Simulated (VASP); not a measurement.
# Effective masses: which k mesh is enough?

VASP 6.6.1, effective masses with PBE. Wanted: masses at the band edges within 5 %; gap between the edges within 0.01 eV.

How a row was found: one setting at a time is tightened, the rest of the input stays as it is, and the loosest value from which all tighter runs agree with the tightest within half of the tolerance is taken.

In 8 of the 8 materials the gap between the edges asks for a tighter value than the masses at the band edges.

| Material | Masses at the band edges: mesh (spacing, 1/Å) | Gap between the edges: mesh (spacing, 1/Å) |
|---|---|---|
| AlAs (F-43m) | 5 × 5 × 5 (0.38) | 7 × 7 × 7 (0.27) |
| GaP (F-43m) | 5 × 5 × 5 (0.40) | 7 × 7 × 7 (0.29) |
| InP (F-43m) | 4 × 4 × 4 (0.46) | 6 × 6 × 6 (0.31) |
| Na₂S (Fm-3m) | ≤ 3 × 3 × 3 (≥ 0.55) | 4 × 4 × 4 (0.42) |
| BAs (F-43m) | ≤ 4 × 4 × 4 (≥ 0.57) | 6 × 6 × 6 (0.38) |
| SiC (F-43m) | ≤ 4 × 4 × 4 (≥ 0.62) | 8 × 8 × 8 (0.31) |
| MgO (Fm-3m) | ≤ 4 × 4 × 4 (≥ 0.65) | 6 × 6 × 6 (0.43) |
| AlP (F-43m) | ≤ 3 × 3 × 3 (≥ 0.67) | 7 × 7 × 7 (0.29) |

A ≤ means that even the loosest run tried was enough; a > means that the value before the tightest run was still off, so the need isn't settled.

The spacing is the largest over the three reciprocal axes, with the factor 2π.

Wall-clock times: PBE relaxation (6 runs, 2 to 3 atoms), 4 to 29 min each on 2 to 4 MPI ranks; PBE relaxation with spin-orbit coupling (2 runs, 2 atoms), 19 min to 1.7 h each on 2 MPI ranks. They ran on various AMD EPYC and Intel Xeon processors. Launch command of the longest: `mpirun -np 2 vasp_ncl > vasp.out`. Each time covers all that its run computed. The hosts were shared with other jobs.
